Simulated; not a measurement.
AlBO3 in 4 trial structures

AlBO3 was placed in 4 structures, taken from a database of computed structures, borrowed from other compounds or built from prototypes, and relaxed with PBEsol and then r2SCAN+rVV10 in a plane-wave code, symmetry kept. Energies are static, from a final single point; gaps are the least over its mesh and special points. Computed values for non-magnetic cells; some structures come from databases, others from prototypes and may be hypothetical.

```csv
start,ends in,volume (Å³/atom),"energy, r2SCAN+rVV10 (meV/atom)","gap, r2SCAN+rVV10 (eV)",shaken (PBEsol)
database cell R-3c (10 atoms),R-3c,7.87,0,6.82,not tested
CsInF3 type (No. 225),Pm-3m,7.02,1710,metal,not tested
NaNbO3 type (No. 161),R-3c,7.87,0,6.82,not tested
NaNbO3 type (No. 148),R-3,8.70,209,6.02,not tested
```
Energies count from the lowest cell; the last column tells what a randomly displaced small cell does when relaxed without symmetry, which tests only the distortions that fit it.

Of the symmetric cells the lowest is the one started from database cell R-3c (10 atoms), which ends in R-3c (No. 167), 209 meV an atom below the next (NaNbO3 type (No. 148)). Other structures, not tried here, could lie lower.

The start from NaNbO3 type (No. 161) relaxes into the same structure as database cell R-3c (10 atoms).

The cells in order of energy (the first three):
- database cell R-3c (10 atoms): R-3c, 7.87 Å³ an atom. Around Al lie 6 O at 1.92 Å; around B lie 3 O at 1.38 Å; around O lie 1 B at 1.38 Å and 2 Al at 1.92 Å.
- NaNbO3 type (No. 148): R-3, 8.70 Å³ an atom. Al has 6 O at 1.89–1.91 Å; B has 3 O at 1.40 Å; O has 1 B at 1.40 Å and 2 Al at 1.89–1.91 Å.
- CsInF3 type (No. 225): Pm-3m, 7.02 Å³ an atom. Around Al lie 12 O at 2.32 Å; around B lie 6 O at 1.64 Å; around O lie 2 B at 1.64 Å and 4 Al at 2.32 Å.

The lowest symmetric cell:
```yaml
crystal:
  lattice:
    - [2.22949, 1.28720, 4.56857]
    - [-2.22949, 1.28720, 4.56857]
    - [0.00000, -2.57439, 4.56857]
  atoms:
    - { symbol: Al, position: [0.50000, 0.50000, 0.50000] }
    - { symbol: Al, position: [0.00000, 0.00000, 0.00000] }
    - { symbol: B, position: [0.75000, 0.75000, 0.75000] }
    - { symbol: B, position: [0.25000, 0.25000, 0.25000] }
    - { symbol: O, position: [0.75000, 0.44114, 0.05886] }
    - { symbol: O, position: [0.44114, 0.05886, 0.75000] }
    - { symbol: O, position: [0.94114, 0.25000, 0.55886] }
    - { symbol: O, position: [0.25000, 0.55886, 0.94114] }
    - { symbol: O, position: [0.55886, 0.94114, 0.25000] }
    - { symbol: O, position: [0.05886, 0.75000, 0.44114] }
```

Wall-clock times with 10 atoms in the input: r2SCAN+rVV10 single point (4 runs), 5.6 to 30 s each; PBEsol relaxation (4 runs), 7.6 s to 3.3 min each; r2SCAN+rVV10 relaxation (4 runs), 14 s to 2.4 min each. They ran on 4 threads of various Arm Neoverse and Intel Xeon processors. Launch command: `dft run input.yaml --threads 4 --pin off --max-ram 4608MiB --backend cpu --events-out ev --progress --plain --runs-dir out`. Each time covers all that its run computed. The hosts were shared with other jobs. The program was a development build.
